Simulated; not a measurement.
# NbGa3: the cost of one run

Computed with an electronic-structure code (DFT, levels as named, plane waves, PAW, unless a step's input says otherwise).

**1. The system as given**

Symmetry: I4/mmm, No. 139, tetragonal system. The conventional cell has a = 3.793 Å, b = 3.793 Å, c = 8.705 Å, α = 90.00°, β = 90.00°, γ = 90.00°. Nb (site symmetry 4/mmm) has 12 Ga at 2.68 to 2.89 Å as nearest neighbours. Ga (site symmetry 4/mmm) has 4 Nb at 2.68 Å and 8 Ga at 2.89 Å as nearest neighbours. Ga (site symmetry -4m2) has 8 Ga at 2.68 to 2.89 Å and 4 Nb at 2.89 Å as nearest neighbours.

Structure file:

```
Nb Ga
1.0
    -1.89650    1.89650    4.35245
     1.89650   -1.89650    4.35245
     1.89650    1.89650   -4.35245
Nb Ga
1 3
Direct
  0.00000 0.00000 0.00000
  0.50000 0.50000 0.00000
  0.75000 0.25000 0.50000
  0.25000 0.75000 0.50000
```

**2. PBE: cell and atoms**

Input file input.yaml:

```yaml
crystal:
  lattice:
    - [-1.8965, 1.8965, 4.35245]
    - [1.8965, -1.8965, 4.35245]
    - [1.8965, 1.8965, -4.35245]
  atoms:
    - { symbol: Nb, position: [0.0, 0.0, 0.0] }
    - { symbol: Ga, position: [0.5, 0.5, 0.0] }
    - { symbol: Ga, position: [0.75, 0.25, 0.5] }
    - { symbol: Ga, position: [0.25, 0.75, 0.5] }
  symmetry: { tolerance: 0.0003 }
hamiltonian:
  xc: pbe
  pseudopotentials: { kind: paw, paw: { folder: soft_1 } }
basis:
  ecutwfc: 420
magnetization:
  spin_polarized: false
scf:
  occupations: { method: fermi_dirac, width: 0.1 }
kpoints:
  mp_grid: { grid: [9, 9, 9], shift: [0, 0, 0] }
output:
  forces: true
  stress: true
  eigenvalues: true
relax:
  max_steps: 60
  cell: {}
```

On the command line:

```
$ dft run input.yaml --threads 2 --pin off --max-ram 5632MiB --backend cpu --events-out ev --progress --plain --runs-dir out
```

Q: Estimate wall time and peak memory on 2 threads of AMD EPYC 9R45 (Zen 5), shared host.

About 8.3 s, with a peak of 0.5 GiB.
